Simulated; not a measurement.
Below is a relaxed structure of Bi4Se3. It was relaxed at this level from a cell as deposited in COD.

Theory: DFT PBE, scalar-relativistic, plane waves, PAW. Cutoff 420 eV, Γ-centred mesh, Gaussian smearing, no spin polarisation.

```xyz
7
Lattice="2.1581 1.2460 13.8193 -2.1581 1.2460 13.8193 0.0000 -2.4919 13.8193" Properties=species:S:1:pos:R:3 pbc="T T T"
Bi    0.0000    0.0000    6.0352
Bi    0.0000    0.0000   35.4227
Bi    0.0000    0.0000   11.9514
Bi    0.0000    0.0000   29.5065
Se    0.0000    0.0000   17.2093
Se    0.0000    0.0000   24.2485
Se    0.0000    0.0000    0.0000
```

Energies over the elements count from the elements' standard structures at the same level, with no fitted energy shifts.

Question: What space group does it have?

Answer: R-3m (No. 166). Conventional cell: a = 4.316 Å, c = 41.458 Å. Bi on its first site has 3 Bi at 3.04 Å; around Bi on its second site lie 3 Se at 2.92 Å and 3 Se at 3.11 Å; around Se on a site of symmetry 3m lie 3 Bi at 2.92 Å; Se on a site of symmetry -3m is surrounded by 6 Bi at 3.11 Å.

Question: What is its formation energy per atom?

Answer: −0.27 eV/atom. It lies below the elements, which doesn't yet make it stable against other compounds or structures.

Question: Is it a metal?

Answer: There is no gap on the 12×12×12 mesh, but valence and conduction bands overlap by only 0.10 eV, so at this level it is a semimetal.

The last run used a 12×12×12 mesh for its 7-atom cell and Gaussian smearing of 0.10 eV. Spin–orbit coupling, which can matter for Bi, is left out. The zero gap may come from the functional, which often closes small gaps, or the cell may be a true semimetal. The reference form of Se is held partly by dispersion forces, which this level lacks. A structure relaxed within its symmetry needn't be a true minimum.

Wall time of the runs with 7 atoms in the input, where recorded: PBE single point, 6.3 s; PBE cell relaxation, 7.8 min. They ran on 4 threads of Arm Neoverse V1. Launch command: `dft run input.yaml --threads 4 --pin off --max-ram 8192MiB --backend cpu --events-out ev --progress --plain --runs-dir out`. This isn't a like-for-like benchmark. The hosts were shared with other jobs. The program was a development build.
